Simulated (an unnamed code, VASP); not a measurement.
**CsI in VASP and in the unnamed code**

INCAR

```
PREC = Accurate
ENCUT = 520
EDIFF = 1E-6
ISMEAR = 0
SIGMA = 0.05
LREAL = False
LASPH = True
NELM = 100
ALGO = Fast
ISIF = 2
LWAVE = False
LCHARG = False
NBANDS = 24
```

The input KPOINTS:

```
regular mesh
0
Gamma
  4 4 4
```

POSCAR

```
CsI
1.0
    5.6911824867      0.0000000000      0.0000000000
    0.0000000000      8.0680449402      0.0000000000
    0.0000000000      0.0000000000      5.3266275808
Cs I
2 2
Direct
    0.0000000000      0.0000000000      0.2418158700
    0.5000000000      0.5000000000      0.7581841300
    0.0000000000      0.5000000000      0.2623462500
    0.5000000000      0.0000000000      0.7376537500
```

Input for the unnamed code:

```yaml
crystal:
  lattice:
    - [5.6911824867, 0.0, 0.0]
    - [0.0, 8.0680449402, 0.0]
    - [0.0, 0.0, 5.3266275808]
  atoms:
    - { symbol: Cs, position: [0.0, 0.0, 0.24181587] }
    - { symbol: Cs, position: [0.5, 0.5, 0.75818413] }
    - { symbol: I, position: [0.0, 0.5, 0.26234625] }
    - { symbol: I, position: [0.5, 0.0, 0.73765375] }
basis:
  ecutwfc: 420
kpoints:
  mp_grid: { grid: [4, 4, 4] }
hamiltonian:
  xc: lda
scf:
  occupations: { method: gaussian, width: 0.05 }
output:
  forces: true
  stress: true
  eigenvalues: true
```

Change from the starting cell: strain +0.030 along x and y, -0.030 along z, atoms carried along.

Alike in both runs: task single point; functional LDA; k mesh 4 × 4 × 4; occupations gaussian, width 0.05 eV; no spin polarisation.

```csv
,VASP,unnamed code
version,VASP 6.6.1,unnamed code
potentials or method,"VASP PAW LDA potentials, release 64 (Cs_sv, I)","scalar-relativistic, plane waves, PAW"
plane-wave cutoff (eV),520,420
valence electrons in the cell,32,52
```

|  | VASP | unnamed code | unnamed code less VASP |
| --- | --- | --- | --- |
| gap on the k mesh at the Fermi level (eV) | 3.42 | 3.41 | -0.005 |
| least direct gap on the mesh (eV) | 3.42 | 3.41 | -0.005 |
| pressure (GPa) | -1.4 | -1.4 | -0.02 |
| largest component of the traceless stress (GPa) | 0.32 | 0.31 | -0.003 |
| rms of the force components (eV/Å) | 0.010 | 0.010 | -0.0001 |

Atom by atom the forces differ by 0.000 eV/Å (rms over components). The two sets of potentials don't hold the same shells in valence.

Caveats: spin-orbit coupling is left out, which moves the levels of the heavy elements. A k mesh can miss the band edges.

Run times:

|  | VASP | unnamed code |
| --- | --- | --- |
| wall time | not given | 5.7 s |
| run on | 1 core | 1 thread |
| processor | AMD EPYC 9R45 (Zen 5) | not recorded |
| launch command | `mpirun -np 1 vasp_std > vasp.out` | `dft run input.yaml --threads 1 --pin off --max-ram 1228MiB --backend cpu --events-out ev --progress --plain --runs-dir out` |

Each time is that of a single run on a host shared with other jobs, which can slow it. A time includes anything else that the run computed. The unnamed code was a development build. These times show the scale of the cost.
